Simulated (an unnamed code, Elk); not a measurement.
## Ga: Kohn–Sham core eigenvalues

```yaml
crystal:
  lattice:
    - [1.38300, -4.02650, 0.00000]
    - [1.38300, 4.02650, 0.00000]
    - [-0.11745, 0.00000, 3.32993]
  atoms:
    - { symbol: Ga, position: [0.86900, 0.13100, 0.25000] }
    - { symbol: Ga, position: [0.13100, 0.86900, 0.75000] }
```

Atoms are numbered in the order listed.

The cell is a measured one (Crystallography Open Database entry 9011089); the temperature and pressure of the measurement aren't taken into account, and nothing was relaxed.

All numbers below come from DFT, PBE, all-electron APW+lo, Dirac cores, scalar-relativistic bands (Elk 11.2.3 with local patches).

Numerical set-up: a Γ-centred 13×13×10 k mesh, Fermi–Dirac smearing of 0.0816 eV, R·Kmax = 8 on the mean sphere radius, lmax = 10, no spin polarisation; the unnamed code's LAPW agrees with Elk's plain run of this crystal in finding no gap (where the two part, Elk's levels and gaps are left out).

Levels are Kohn–Sham eigenvalues in eV below the Fermi level. Cores are solved by the Dirac equation on point nuclei, without Breit or QED terms; the bands are scalar-relativistic. These are initial-state values: measured binding energies are usually larger (except deep s levels of the heaviest atoms), while splittings and shifts carry over better.

(1) List the core levels of Ga1.

(2) What are the spin–orbit splittings of the core shells of Ga1?

Shifts from these values (positive: deeper below the Fermi level) under changes of the run:

```json
{"change": "volume scaled by 0.97", "Ga1 1s (eV)": "+0.02", "Ga1 3p3/2 (eV)": "+0.03"}
{"change": "volume scaled by 1.03", "Ga1 1s (eV)": "-0.02", "Ga1 3p3/2 (eV)": "-0.03"}
{"change": "functional AM05", "Ga1 1s (eV)": "?", "Ga1 3p3/2 (eV)": "?"}
{"change": "functional revPBE", "Ga1 1s (eV)": "+0.79", "Ga1 3p3/2 (eV)": "+0.07"}
{"change": "volume scaled by 0.94", "Ga1 1s (eV)": "+0.05", "Ga1 3p3/2 (eV)": "+0.07"}
{"change": "volume scaled by 0.98", "Ga1 1s (eV)": "+0.01", "Ga1 3p3/2 (eV)": "+0.02"}
{"change": "volume scaled by 1.01", "Ga1 1s (eV)": "-0.01", "Ga1 3p3/2 (eV)": "-0.01"}
{"change": "volume scaled by 1.04", "Ga1 1s (eV)": "-0.02", "Ga1 3p3/2 (eV)": "-0.03"}
{"change": "volume scaled by 0.96", "Ga1 1s (eV)": "+0.03", "Ga1 3p3/2 (eV)": "+0.04"}
{"change": "volume scaled by 0.99", "Ga1 1s (eV)": "+0.01", "Ga1 3p3/2 (eV)": "+0.01"}
{"change": "volume scaled by 1.02", "Ga1 1s (eV)": "-0.01", "Ga1 3p3/2 (eV)": "-0.02"}
{"change": "volume scaled by 1.06", "Ga1 1s (eV)": "-0.03", "Ga1 3p3/2 (eV)": "-0.05"}
```

(3) Give the missing entry: row "functional AM05", column "Ga1 1s (eV)".

(4) Give the missing entry: row "functional AM05", column "Ga1 3p3/2 (eV)".

Answers

(1) 1s 10222.7, 2s 1257.53, 2p1/2 1112.67, 2p3/2 1085.02, 3s 143.77, 3p1/2 96.96, 3p3/2 93.33.

(2) 2p 27.7 eV, 3p 3.6 eV.

(3) -17.86.

(4) -0.29.

Wall times with 2 atoms in the input: unnamed code, 2.9 min, on one thread (where recorded). The times give a sense of scale. Some hosts were shared, so the times are rough. The unnamed code was a development build.
